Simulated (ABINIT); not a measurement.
# HfN (Fm-3m) in ABINIT: notebook

Aim: see how the results for HfN move with the level of theory and the settings. Levels: BLYP, PBE, LDA-PZ, SOGGA, WC. Tasks: band structure, equation of state.

All numbers are computed with ABINIT 10.8.3 (patched build); they aren't measurements. Logs are shortened: lines on timing, memory, paths and dates and some standing lists are left out, and cuts for length are marked. The log counts tension as positive stress, the text compression.

**1. Starting point**

The structure is cubic, space group Fm-3m (No. 225). The conventional cell has a = 4.512 Å, b = 4.512 Å, c = 4.512 Å, α = 90.00°, β = 90.00°, γ = 90.00°. Hf (site symmetry m-3m) has 6 N at 2.26 Å as nearest neighbours. N (site symmetry m-3m) is surrounded by 6 Hf at 2.26 Å.

**2. Band structure, BLYP**

run.abi reads:

```
# Datasets: ground state, then fixed potential
ndtset 2

# Pseudopotentials
pp_dirpath "./"
pseudos "Hf.GGA_PBE-JTH.xml, N.GGA_PBE-JTH.xml"

# Structure
acell 3*1.0
rprim
     0.0000000000     4.2632221372     4.2632221372
     4.2632221372     0.0000000000     4.2632221372
     4.2632221372     4.2632221372     0.0000000000
ntypat 2
znucl 72 7
natom 2
typat 1 2
xred
     0.0000000000     0.0000000000     0.0000000000
     0.5000000000     0.5000000000     0.5000000000

# Plane-wave basis
ecut 25.0
pawecutdg 47.0

# Exchange and correlation
ixc -106131

# Bands and occupations
occopt 3
tsmear 0.05 eV

# SCF cycle
nstep 100

# Output
iomode 3
prtwf 0
prteig 0
prtebands 0
enunit 1
prtden1 1

# Dataset 1
kptopt1 1
ngkpt1 10 10 10
nshiftk1 1
shiftk1 0.0 0.0 0.0
nband1 13
tolvrs1 1.0e-9

# Dataset 2: bands along G-X-W-K-G-L-U-W-L-K
iscf2 -2
getden2 1
nband2 17
nbdbuf2 2
tolwfr2 1.0e-12
kptopt2 -9
ndivsm2 5
prteig2 1
prtvol2 -3
kptbounds2
     0.0000000000     0.0000000000     0.0000000000
     0.5000000000     0.0000000000     0.5000000000
     0.5000000000     0.2500000000     0.7500000000
     0.3750000000     0.3750000000     0.7500000000
     0.0000000000     0.0000000000     0.0000000000
     0.5000000000     0.5000000000     0.5000000000
     0.6250000000     0.2500000000     0.6250000000
     0.5000000000     0.2500000000     0.7500000000
     0.5000000000     0.5000000000     0.5000000000
     0.3750000000     0.3750000000     0.7500000000
```

Potentials or basis: JTH PAW PBE v2.0.

On the command line:

```bash
$ abinit run.abi > log 2>&1
```

run.abo:

```text
.Version 10.8.3 of ABINIT
 DATASET    1 : space group Fm -3 m (#225); Bravais cF (face-center cubic)
================================================================================
 Values of the parameters that define the memory need for DATASET  1.
     intxc =       0    ionmov =       0      iscf =      17    lmnmax =      18
     lnmax =       6     mgfft =      30  mpssoang =       3    mqgrid =    3001
     natom =       2  nloc_mem =       2    nspden =       1   nspinor =       1
    nsppol =       1      nsym =      48    n1xccc =       1    ntypat =       2
    occopt =       3   xclevel =       2
       mpw =         940          nfft =       27000          nkpt =          47
 PAW method is used; the additional fine FFT grid is defined by:
   mgfftf=        40    nfftf =     64000
================================================================================
================================================================================

 DATASET    2 : space group Fm -3 m (#225); Bravais cF (face-center cubic)
================================================================================
 Values of the parameters that define the memory need for DATASET  2.
     intxc =       0    ionmov =       0      iscf =      -2    lmnmax =      18
     lnmax =       6     mgfft =      30  mpssoang =       3    mqgrid =    3001
     natom =       2  nloc_mem =       2    nspden =       1   nspinor =       1
    nsppol =       1      nsym =      48    n1xccc =       1    ntypat =       2
    occopt =       3   xclevel =       2
       mpw =         944          nfft =       27000          nkpt =          87
 PAW method is used; the additional fine FFT grid is defined by:
   mgfftf=        40    nfftf =     64000
================================================================================
================================================================================

--------------------------------------------------------------------------------
------------- Echo of variables that govern the present computation ------------
--------------------------------------------------------------------------------
 -outvars: echo values of preprocessed input variables --------
            acell      1.0000000000E+00  1.0000000000E+00  1.0000000000E+00 Bohr
              amu      1.78490000E+02  1.40067400E+01
             ecut      2.50000000E+01 Hartree
           enunit           1
           getden1          0
           getden2          1
             iscf1         17
             iscf2         -2
              ixc     -106131
           jdtset        1    2
           kptopt1          1
           kptopt2         -9
         kptrlatt       10    0    0      0   10    0      0    0   10
          kptrlen1     6.02910657E+01
          kptrlen2     3.00000000E+01
            natom           2
            nband1         13
            nband2         17
           nbdbuf1          0
           nbdbuf2          2
           ndtset           2
           ndivsm1          0
           ndivsm2          5
            ngfft          30      30      30
          ngfftdg          40      40      40
             nkpt1         47
             nkpt2         87
            nstep         100
             nsym          48
           ntypat           2
           occopt           3
        pawecutdg      4.70000000E+01 Hartree
         pawxcdev           0
        prtebands           0
           prteig1          0
           prteig2          1
           prtvol1          0
           prtvol2         -3
            prtwf           0
            rprim      0.0000000000E+00  4.2632221372E+00  4.2632221372E+00
                       4.2632221372E+00  0.0000000000E+00  4.2632221372E+00
                       4.2632221372E+00  4.2632221372E+00  0.0000000000E+00
           shiftk1     0.00000000E+00  0.00000000E+00  0.00000000E+00
           shiftk2     5.00000000E-01  5.00000000E-01  5.00000000E-01
          spgroup         225
           tolvrs1     1.00000000E-09
           tolvrs2     0.00000000E+00
           tolwfr1     0.00000000E+00
[... 247 lines left out ...]
 getcut : COMMENT -
  Note that boxcut > 2.2 ; recall that boxcut=Gcut(box)/Gcut(sphere) = 2
  is sufficient for exact treatment of convolution.
  Such a large boxcut is a waste : you could raise ecut
  e.g. ecut=   30.613316 Hartrees makes boxcut=2

 Fine grid specifications (used for densities):

 getcut: wavevector=  0.0000  0.0000  0.0000  ngfft=  40  40  40
         ecut(hartree)=     47.000   => boxcut(ratio)=   2.14977
--------------------------------------------------------------------------------

================================================================================
 Non-SCF case, kpt    1 (  0.00000  0.00000  0.00000), residuals and eigenvalues=
  4.05E-13  4.22E-13  3.75E-13  9.38E-14  4.51E-13  4.05E-13  6.48E-13  3.01E-13
  3.38E-13  2.64E-13  3.07E-13  3.63E-13  1.70E-13  2.42E-13  1.55E-13  1.80E-05
  5.83E-04
 -2.2031E+00 -1.0412E+00 -1.0412E+00 -1.0412E+00 -5.3321E-01 -4.2754E-03
 -4.2754E-03 -4.2754E-03  9.5382E-02  9.5382E-02  9.5382E-02  1.7940E-01
  1.7940E-01  1.8416E-01  4.8230E-01  1.0162E+00  1.0168E+00
 Non-SCF case, kpt    2 (  0.03571  0.00000  0.03571), residuals and eigenvalues=
  4.26E-13  6.21E-13  3.24E-13  3.59E-13  4.19E-13  3.94E-13  6.74E-13  3.46E-13
  2.43E-13  2.74E-13  4.81E-13  2.19E-13  2.81E-13  6.80E-13  9.78E-13  2.99E-05
  3.75E-04
[... 584 lines left out ...]
 Non-SCF case, kpt   86 (  0.38889  0.38889  0.72222), residuals and eigenvalues=
  6.54E-13  5.24E-13  3.77E-13  7.93E-13  2.93E-13  1.57E-13  3.03E-13  2.44E-13
  6.29E-13  2.59E-13  3.81E-13  5.91E-13  4.42E-13  7.99E-13  4.91E-13  9.31E-13
  1.55E-09
 -2.2002E+00 -1.0652E+00 -1.0606E+00 -1.0490E+00 -4.7058E-01 -1.3444E-01
 -9.3499E-02 -8.1943E-02  9.5596E-02  2.4081E-01  2.6079E-01  3.2668E-01
  3.6485E-01  4.5326E-01  5.2592E-01  6.0421E-01  7.0831E-01
 Non-SCF case, kpt   87 (  0.37500  0.37500  0.75000), residuals and eigenvalues=
  4.31E-13  8.49E-13  2.14E-13  7.33E-13  2.50E-13  8.80E-13  1.20E-13  4.25E-13
  7.41E-13  5.49E-13  2.48E-13  3.71E-13  7.61E-13  5.49E-13  7.15E-13  2.39E-12
  7.87E-08
 -2.2001E+00 -1.0652E+00 -1.0605E+00 -1.0496E+00 -4.7471E-01 -1.2285E-01
 -9.2351E-02 -7.5020E-02  7.8995E-02  2.4952E-01  2.6829E-01  3.2811E-01
  3.4962E-01  4.4180E-01  5.2164E-01  6.1797E-01  7.1570E-01

--- !ResultsGS
iteration_state: {dtset: 2, }
comment   : Summary of ground state results
lattice_vectors:
- [  0.0000000,   4.2632221,   4.2632221, ]
- [  4.2632221,   0.0000000,   4.2632221, ]
- [  4.2632221,   4.2632221,   0.0000000, ]
lattice_lengths: [   6.02911,    6.02911,    6.02911, ]
lattice_angles: [ 60.000,  60.000,  60.000, ] # degrees, (23, 13, 12)
lattice_volume:   1.5496866E+02
convergence: {deltae:  0.000E+00, res2:  0.000E+00, residm:  9.983E-13, diffor:  0.000E+00, }
etotal    :  -6.01166221E+01
entropy   :   0.00000000E+00
fermie    :   1.10629713E-01
cartesian_stress_tensor: null
pressure_GPa: null
xred      :
- [  0.0000E+00,   0.0000E+00,   0.0000E+00, Hf]
- [  5.0000E-01,   5.0000E-01,   5.0000E-01,  N]
cartesian_forces: null
force_length_stats: {min: null, max: null, mean: null, }
...

 Integrated electronic density in atomic spheres:
 ------------------------------------------------
 Atom  Sphere_radius  Integrated_density
    1        2.41119          9.70127333
    2        1.20497          2.61012973

================================================================================

 ----iterations are completed or convergence reached----

 Mean square residual over all n,k,spin=   50.652E-14; max=  99.833E-14
 reduced coordinates (array xred) for    2 atoms
       0.000000000000      0.000000000000      0.000000000000
       0.500000000000      0.500000000000      0.500000000000

 cartesian coordinates (angstrom) at end:
    1      0.00000000000000     0.00000000000000     0.00000000000000
    2      2.25599999849293     2.25599999849293     2.25599999849293
 length scales=  1.000000000000  1.000000000000  1.000000000000 bohr
              =  0.529177210544  0.529177210544  0.529177210544 angstroms
 Eigenvalues (   eV  ) for nkpt=  87  k points:
 kpt#   1, nband= 17, wtk=  1.00000, kpt=  0.0000  0.0000  0.0000 (reduced coord)
 -59.94814  -28.33336  -28.33336  -28.33336  -14.50943   -0.11634   -0.11634   -0.11634
   2.59547    2.59547    2.59547    4.88165    4.88165    5.01122   13.12402   27.65297
  27.66922
 kpt#   2, nband= 17, wtk=  1.00000, kpt=  0.0357  0.0000  0.0357 (reduced coord)
 -59.94711  -28.34589  -28.33725  -28.33725  -14.47068   -0.38171   -0.17439   -0.17439
   2.52862    2.71875    2.71875    4.90309    4.98711    5.26645   13.25482   26.96546
  26.99414
 kpt#   3, nband= 17, wtk=  1.00000, kpt=  0.0714  0.0000  0.0714 (reduced coord)
 -59.94411  -28.38254  -28.34872  -28.34872  -14.35882   -1.01370   -0.31839   -0.31839
   2.33904    3.05601    3.05601    4.96682    5.08154    6.08640   13.63548   25.79483
  25.79486
 kpt#   4, nband= 17, wtk=  1.00000, kpt=  0.1071  0.0000  0.1071 (reduced coord)
 -59.93928  -28.44003  -28.36713  -28.36713  -14.18627   -1.76471   -0.49255   -0.49255
   2.05444    3.54457    3.54457    5.07113    5.22358    7.15611   14.23589   24.57747
  24.57761
 kpt#   5, nband= 17, wtk=  1.00000, kpt=  0.1429  0.0000  0.1429 (reduced coord)
[... 317 lines left out ...]
   3.61012    6.16477    6.77280    9.16678   10.64476   12.64020   13.56567   16.70751
  18.17670
 kpt#  85, nband= 17, wtk=  1.00000, kpt=  0.4028  0.4028  0.6944 (reduced coord)
 -59.87199  -29.03122  -28.80540  -28.52531  -12.67064   -4.01867   -2.61184   -2.42130
   3.09158    6.33597    6.91615    8.98202   10.30606   12.60023   13.96845   16.48979
  18.78390
 kpt#  86, nband= 17, wtk=  1.00000, kpt=  0.3889  0.3889  0.7222 (reduced coord)
 -59.86991  -28.98480  -28.86129  -28.54537  -12.80508   -3.65825   -2.54425   -2.22979
   2.60129    6.55286    7.09649    8.88955    9.92794   12.33389   14.31112   16.44129
  19.27408
 kpt#  87, nband= 17, wtk=  1.00000, kpt=  0.3750  0.3750  0.7500 (reduced coord)
 -59.86868  -28.98517  -28.85887  -28.56240  -12.91755   -3.34303   -2.51301   -2.04141
   2.14956    6.78982    7.30059    8.92833    9.51370   12.02193   14.19459   16.81595
  19.47505

== END DATASET(S) ==============================================================
================================================================================

 -outvars: echo values of variables after computation  --------
            acell      1.0000000000E+00  1.0000000000E+00  1.0000000000E+00 Bohr
           etotal1    -6.0116622104E+01
            fcart1    -0.0000000000E+00 -0.0000000000E+00 -0.0000000000E+00
                      -0.0000000000E+00 -0.0000000000E+00 -0.0000000000E+00
            rprim      0.0000000000E+00  4.2632221372E+00  4.2632221372E+00
                       4.2632221372E+00  0.0000000000E+00  4.2632221372E+00
                       4.2632221372E+00  4.2632221372E+00  0.0000000000E+00
           strten1    -4.5687706092E-04 -4.5687706092E-04 -4.5687706092E-04
                       0.0000000000E+00  0.0000000000E+00  0.0000000000E+00
           xangst      0.0000000000E+00  0.0000000000E+00  0.0000000000E+00
                       2.2559999985E+00  2.2559999985E+00  2.2559999985E+00
             xred      0.0000000000E+00  0.0000000000E+00  0.0000000000E+00
                       5.0000000000E-01  5.0000000000E-01  5.0000000000E-01
 Calculation completed.
```

Wall time 48 s (1 thread of Arm Neoverse V2, shared host); peak memory 0.14 GiB.

What came out:

* Free energy: -1635.8566 eV
* Band gap on the k mesh: none (metal or under the smearing width)
* Valence electrons inside the program's atomic spheres: Hf 9.70; N 2.61

Levels at the corners of the path, in eV from the Fermi level:
| point | band 4 | band 5 | band 6 | band 7 | band 8 | band 9 | band 10 | band 11 | band 12 | band 13 |
| --- | --- | --- | --- | --- | --- | --- | --- | --- | --- | --- |
| Γ | -31.34 | -17.52 | -3.13 | -3.13 | -3.13 | -0.41 | -0.41 | -0.41 | 1.87 | 1.87 |
| X | -31.65 | -16.50 | -5.40 | -3.77 | -3.77 | -3.76 | 3.95 | 5.32 | 5.32 | 5.56 |
| W | -31.69 | -15.88 | -6.24 | -5.47 | -5.47 | 1.08 | 1.08 | 5.33 | 5.43 | 6.08 |
| K | -31.57 | -15.93 | -6.35 | -5.52 | -5.05 | -0.86 | 3.78 | 4.29 | 5.92 | 6.50 |
| Γ | -31.34 | -17.52 | -3.13 | -3.13 | -3.13 | -0.41 | -0.41 | -0.41 | 1.87 | 1.87 |
| L | -31.43 | -14.85 | -8.86 | -6.28 | -6.28 | 3.18 | 3.55 | 3.55 | 4.78 | 8.67 |
| U | -31.57 | -15.93 | -6.35 | -5.52 | -5.05 | -0.86 | 3.78 | 4.29 | 5.92 | 6.50 |
| W | -31.69 | -15.88 | -6.24 | -5.47 | -5.47 | 1.08 | 1.08 | 5.33 | 5.43 | 6.08 |
| L | -31.43 | -14.85 | -8.86 | -6.28 | -6.28 | 3.18 | 3.55 | 3.55 | 4.78 | 8.67 |
| K | -31.57 | -15.93 | -6.35 | -5.52 | -5.05 | -0.86 | 3.78 | 4.29 | 5.92 | 6.50 |

Caveat: the cutoff is too short for stress, so the log's stress isn't used; the PAW data sets were made with another functional, which shifts forces and pressure a little; spin-orbit coupling is left out, which moves the levels of the heavy elements.

**3. Equation of state, PBE**

run.abi reads:

```
ndtset 7
getwfk -1
scalecart1 3*0.9795861087
scalecart2 3*0.9864848297
scalecart3 3*0.9932883884
scalecart4 3*1.0000000000
scalecart5 3*1.0066227096
scalecart6 3*1.0131594038
scalecart7 3*1.0196128224

pp_dirpath "./"
pseudos "Hf.GGA_PBE-JTH.xml, N.GGA_PBE-JTH.xml"

acell 3*1.0 Angstrom
rprim
     0.0000000000     2.2560000000     2.2560000000
     2.2560000000     0.0000000000     2.2560000000
     2.2560000000     2.2560000000     0.0000000000
ntypat 2
znucl 72 7
natom 2
typat 1 2
xred
     0.0000000000     0.0000000000     0.0000000000
     0.5000000000     0.5000000000     0.5000000000

ecut 680.284656 eV
pawecutdg 47.0

kptopt 1
ngkpt 10 10 10
nshiftk 1
shiftk 0.0 0.0 0.0

ixc 11

nband 13
occopt 3
tsmear 0.05 eV

nstep 100
tolvrs 1.0e-9

iomode 3
prtwf 1
prtden 0
prteig 0
prtebands 0
enunit 2
```

Potentials or basis: JTH PAW PBE v2.0.

On the command line:

```bash
$ abinit run.abi > log 2>&1
```

It took 2.1 min on 1 thread of Arm Neoverse V2, shared host; peak memory 0.16 GiB.

It converged, with:

```
Equilibrium volume                      : 11.69 Å³/atom
Bulk modulus                            : 269 GPa
Pressure derivative of the bulk modulus : 4.3
```

Energy against volume, from the lowest point:
```
volume (Å³/atom)  energy (meV/atom)
          10.793              66.44
          11.023              35.43
          11.252              14.65
          11.482               3.16
          11.712               0.00
          11.941               4.32
          12.171              15.41
```

Caveat: the cutoff is too short for stress, so the log's stress isn't used; pressures at fixed basis lie under the slope of the energies. PBE usually gives volumes a little too large and moduli too small.

[end of part 1 of 2]
